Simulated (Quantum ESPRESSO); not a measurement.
# Nb3Si under changes of volume

One of the cells (18.788 Å³/atom); the others are scaled copies at fixed shape and fractional positions:

```
CELL_PARAMETERS angstrom
4.22000 0.00000 0.00000
0.00000 4.22000 0.00000
0.00000 0.00000 4.22000
ATOMIC_POSITIONS crystal
Nb 0.50000 0.50000 0.00000
Nb 0.50000 0.00000 0.50000
Nb 0.00000 0.50000 0.50000
Si 0.00000 0.00000 0.00000
```

| Quantity | Value |
| --- | --- |
| Program | Quantum ESPRESSO 7.5 |
| Functional | LDA |
| Potentials or basis | GBRV 1.5 LDA |
| Cutoff | 612 eV |
| Density cutoff | 4898 eV |
| k mesh | 6 × 6 × 6 |
| Occupations | fermi-dirac, width 0.05 eV |
| Spin | no spin polarisation |

| volume (Å³/atom) | energy over the lowest point (meV/atom) | pressure (GPa) |
| --- | --- | --- |
| 17.661 | 0.00 | -16.1 |
| 18.036 | 40.52 | -18.8 |
| 18.412 | 86.86 | -21.1 |
| 18.788 | ? | ? |
| 19.164 | 194.49 | -25.0 |
| 19.539 | 254.55 | -26.6 |
| 19.915 | 318.19 | -28.0 |

Problem. What does the run at 18.788 Å³/atom give?

Solution. Energy over the lowest point 138.43 meV/atom; pressure -23.1 GPa.

Worked out: A Birch-Murnaghan fit of order 3 (a polynomial in V^(-2/3)) to the other rows has no minimum within the range. It gives 138.42 meV/atom at 18.788 Å³/atom, against the run's 138.43, and -dE/dV = -23.0 GPa, against -23.1.

Energies are extrapolated to zero smearing.

Cost: 7 timed runs behind this (LDA single point; inputs of 4 atoms) took 18 to 20 s of wall time each (median 19 s), on 2 MPI ranks of Arm Neoverse V1. Launch command: `OMP_NUM_THREADS=1 mpirun -n 2 pw.x -nk 2 -in pw.in > pw.out`. The hosts were shared with other jobs.
